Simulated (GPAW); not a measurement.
Crystal: CaC2.

```xyz
3
Lattice="-1.9343 1.9343 3.2021 1.9343 -1.9343 3.2021 1.9343 1.9343 -3.2021" Properties=species:S:1:pos:R:3 pbc="T T T"
Ca    0.0000    0.0000    0.0000
C     0.0000    0.0000    2.5752
C     0.0000    0.0000    3.8290
```

The cell comes from a database or a generator and needn't be the stable form of this composition.

| Item | Value |
| --- | --- |
| Program | GPAW 26.7.0 |
| Task | relaxation of cell and atoms |
| Functional | PBEsol |
| Dispersion | D3(BJ)+ATM |
| Potentials or basis | PAW data sets generated in the run's folder for this functional |
| Cutoff | 800 eV |
| Basis | pw |
| k mesh | 6 × 6 × 6 |
| Occupations | fermi-dirac, width 0.05 eV |
| Spin | no spin polarisation |

At the start: pressure -2.8 GPa; volume 15.97 Å³/atom.

Task: Where does the relaxation end?

Result: Over 11 steps the energy falls by 10.4 meV/atom and the volume is 15.02 Å³/atom (-6.0 %); space group I4/mmm (No. 139, to 0.05 Å).

Step by step:
```csv
step,energy change (eV),largest force (eV/Å),pressure (GPa),volume (Å³)
1,0.0000,0.6402,-2.76,47.92
2,-0.0031,0.6823,-4.19,47.73
3,-0.0111,0.2130,-3.27,47.46
4,-0.0246,0.4304,-1.02,46.34
5,-0.0289,0.3258,0.00,45.54
6,-0.0298,0.0546,0.09,45.24
7,-0.0302,0.0574,-0.02,45.19
8,-0.0307,0.1592,-0.15,45.13
9,-0.0311,0.1582,-0.17,45.07
10,-0.0313,0.0681,-0.08,45.05
11,-0.0313,0.0105,-0.01,45.05
```

Final structure:
```cif
data_structure
_symmetry_space_group_name_H-M 'P 1'
_symmetry_Int_Tables_number 1
_cell_length_a 4.1350
_cell_length_b 4.1350
_cell_length_c 4.1350
_cell_angle_alpha 125.634
_cell_angle_beta 125.634
_cell_angle_gamma 80.490
_cell_volume 45.05
loop_
_atom_site_label
_atom_site_type_symbol
_atom_site_fract_x
_atom_site_fract_y
_atom_site_fract_z
_atom_site_occupancy
Ca1 Ca 0.00000 0.00000 0.00000 1
C1 C 0.40024 0.40024 0.00000 1
C2 C 0.59976 0.59976 0.00000 1
```

Caveat: the real-space grid changes only in steps as the cell moves.

A run of the GPAW calculation behind this (3 atoms in its input) took 3.5 min (wall time) on one thread of Arm Neoverse V2. The host was shared with other jobs, which can slow a run.
